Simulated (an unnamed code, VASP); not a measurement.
# Zn3F: VASP beside the unnamed code

File INCAR:

```
  PREC = Accurate
  ENCUT = 520
  EDIFF = 1E-7
  ISMEAR = 0
  SIGMA = 0.1
  LREAL = False
  LASPH = True
  NELM = 100
  ALGO = Normal
  ISIF = 2
  LWAVE = False
  LCHARG = False
  GGA = PE
  NBANDS = 30
```

KPOINTS

```
regular mesh
0
Gamma
  6 6 6
```

File POSCAR:

```
Zn3F
1.0
   -2.0567978873      2.0567978873      4.1739604537
    2.0567978873     -2.0567978873      4.1739604537
    2.0567978873      2.0567978873     -4.1739604537
Zn F
3 1
Direct
    0.7500000000      0.2500000000      0.5000000000
    0.2500000000      0.7500000000      0.5000000000
    0.5000000000      0.5000000000      0.0000000000
    0.0000000000      0.0000000000      0.0000000000
```

Input for the unnamed code:

```yaml
crystal:
  lattice:
    - [-2.0567978873, 2.0567978873, 4.1739604537]
    - [2.0567978873, -2.0567978873, 4.1739604537]
    - [2.0567978873, 2.0567978873, -4.1739604537]
  atoms:
    - { symbol: Zn, position: [0.75, 0.25, 0.5] }
    - { symbol: Zn, position: [0.25, 0.75, 0.5] }
    - { symbol: Zn, position: [0.5, 0.5, 0.0] }
    - { symbol: F, position: [0.0, 0.0, 0.0] }
basis:
  ecutwfc: 420
kpoints:
  mp_grid: { grid: [6, 6, 6] }
hamiltonian:
  xc: pbe
scf:
  occupations: { method: gaussian, width: 0.1 }
output:
  forces: true
  stress: true
  eigenvalues: true
```

Alike in both runs: task single point; functional PBE; k mesh 6 × 6 × 6; occupations gaussian, width 0.1 eV; no spin polarisation.

|  | VASP | unnamed code |
| --- | --- | --- |
| version | VASP 6.6.1 | unnamed code |
| potentials or method | VASP PAW PBE potentials, release 64 (Zn, F) | scalar-relativistic, plane waves, PAW |
| plane-wave cutoff (eV) | 520 | 420 |
| valence electrons in the cell | 43 | 43 |

|  | VASP | unnamed code | unnamed code less VASP |
| --- | --- | --- | --- |
| gap on the k mesh at the Fermi level (eV) | none | none | - |
| pressure (GPa) | -6.6 | -6.6 | +0.01 |
| largest component of the traceless stress (GPa) | 1.36 | 1.35 | -0.006 |

A gap of «none» marks a metal or a gap that the smearing closes.

Caveats: the k mesh is coarse (spacing up to 0.36 Å⁻¹), so the values aren't converged; an odd number of electrons without spin polarisation forces a metal; a magnetic or distorted state may lie lower.

Cost of the runs:

- unnamed code: 7.9 s of wall time on 1 thread (processor not recorded), started by `dft run input.yaml --threads 1 --pin off --max-ram 1331MiB --backend cpu --events-out ev --progress --plain --runs-dir out`.

Each time is that of a single run on a host shared with other jobs, which can slow it. A run may also have computed things that aren't shown. The unnamed code was a development build.
